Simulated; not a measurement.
**Response of ZnPt to small distortions**

```xyz
2
Lattice="2.8640 0.0000 0.0000 0.0000 2.8640 0.0000 0.0000 0.0000 3.5100" Properties=species:S:1:pos:R:3 pbc="T T T"
Zn    1.4320    1.4320    1.7550
Pt    0.0000    0.0000    0.0000
```

Atoms are numbered in the order listed.

The cell is COD entry 1522602, as deposited and not checked against the literature; nothing was relaxed.

No spin–orbit coupling, which matters for the heavy atoms here.

These are results of an electronic-structure code, DFT, PBE, all-electron PAW with datasets made for the crystal, scalar-relativistic, not measurements.

Numerical set-up: a Γ-centred 11×11×9 k mesh, Fermi–Dirac smearing of 0.05 eV, cutoff 280 eV (chosen by the program for this cell), no spin polarisation.

The unchanged cell is at 2.51 GPa, so energy changes include a term −P ΔV where the volume moves.

In a metal, stresses and small energies carry noise from the k mesh.

x, y and z are the Cartesian axes of the cell as listed; fractional coordinates follow a strain, and an engineering shear is twice the off-diagonal strain component.

(1) One change gave: energy change +8 meV/atom; stress change (xx, yy, zz, yz, xz, xy) 4.29, 4.29, 3.51, 0.00, 0.00, 0.00 GPa, compression positive. Which change was it?
A. x and y strained by -1 %, z held
B. atom 2 (Pt) moved by (0.2000, 0.0000, 0.0000) Å
C. xy engineering shear strain of -1.5 %

## Answers

(1) A. For xy engineering shear strain of -1.5 %: energy change under 1 meV/atom; stress change (xx, yy, zz, yz, xz, xy) 0.01, 0.01, 0.03, 0.00, 0.00, 0.66 GPa, compression positive. For atom 2 (Pt) moved by (0.2000, 0.0000, 0.0000) Å: energy change +42 meV/atom; stress change (xx, yy, zz, yz, xz, xy) 0.57, 2.41, 3.65, 0.00, 0.00, 0.00 GPa, compression positive; change of the force on Pt2 (-0.832, 0.000, 0.000) eV/Å.

Timing: 4 timed runs behind this (inputs of 2 atoms) needed 8.4 to 20 s of wall time each, on one thread of Intel Xeon 6975P-C (Granite Rapids), where recorded. Launch command: `dft run input.yaml --threads 1 --pin off --max-ram 2048MiB --backend cpu --events-out ev --progress --plain --runs-dir out`. Some hosts were shared, and the program was a development build.
